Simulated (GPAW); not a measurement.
Here is a GPAW 26.7.0 calculation.

Contents of run.py:

```python
from ase import Atoms
from ase.filters import FrechetCellFilter
from ase.io import write
from ase.optimize import BFGS
from ase.units import GPa
from gpaw import GPAW, PW, setup_paths

setup_paths.insert(0, '.')

atoms = Atoms(['Cu', 'Cu'],
              cell=[[1.21846369, -3.9763780104, 0.0],
                    [1.21846369, 3.9763780104, 0.0],
                    [0.0, 0.0, 2.4754955235]],
              scaled_positions=[[0.86613335, 0.13386665, 0.75],
                                [0.13386665, 0.86613335, 0.25]],
              pbc=True)

calc = GPAW(mode=PW(600),
            xc='PBEsol',
            kpts={'size': (8, 8, 7), 'gamma': True},
            occupations={'name': 'fermi-dirac', 'width': 0.05},
            nbands=23,
            convergence={'density': 1e-05, 'forces': 0.0001},
            maxiter=150,
            txt='gpaw.txt')
atoms.calc = calc
opt = BFGS(FrechetCellFilter(atoms, scalar_pressure=30 * GPa), trajectory='relax.traj', logfile='-')
done = opt.run(fmax=0.02, steps=60)
calc.write('gs.gpw')
write('result.traj', atoms)
print('Converged:', done)
print('Cell:', atoms.cell.cellpar().round(4))
print('Volume:', round(atoms.get_volume(), 4))
print(atoms.get_scaled_positions().round(5))
```

Potentials or basis: PAW data sets generated in the run's folder for this functional, pw.

Run with:

```sh
$ gpaw-setup -f PBEsol Cu
$ OMP_NUM_THREADS=1 python run.py
```

**Question.** Predict the relaxed volume.

**Answer.** 10.43 Å³/atom.

**Question.** Estimate the relaxed cell.

**Answer.** a = 3.964 Å, b = 3.964 Å, c = 2.377 Å, α = 90.00°, β = 90.00°, γ = 146.07°.

**Question.** What does it give for the space group after relaxing (to 0.05 Å)?

**Answer.** Cmcm (No. 63).

**Question.** Estimate the band gap on the k mesh.

**Answer.** None (metal or under the smearing width).

Forces on the atoms (eV/Å):
```
Cu   0.000  0.018  0.000
Cu   0.000 -0.018  0.000
```

Caveat: the k mesh is coarse (spacing up to 0.36 Å⁻¹), so the values aren't converged; with this Cu data set, volumes or pressures lay over 1.5 % or 2 GPa off other programs in two to four cells of ten; the real-space grid changes only in steps as the cell moves; the program warned that so skewed a cell can give wrong results.

The PBEsol cell relaxation behind this (2 atoms in its input) took 5.3 min on one thread of Arm Neoverse V1. The host was shared with other jobs.
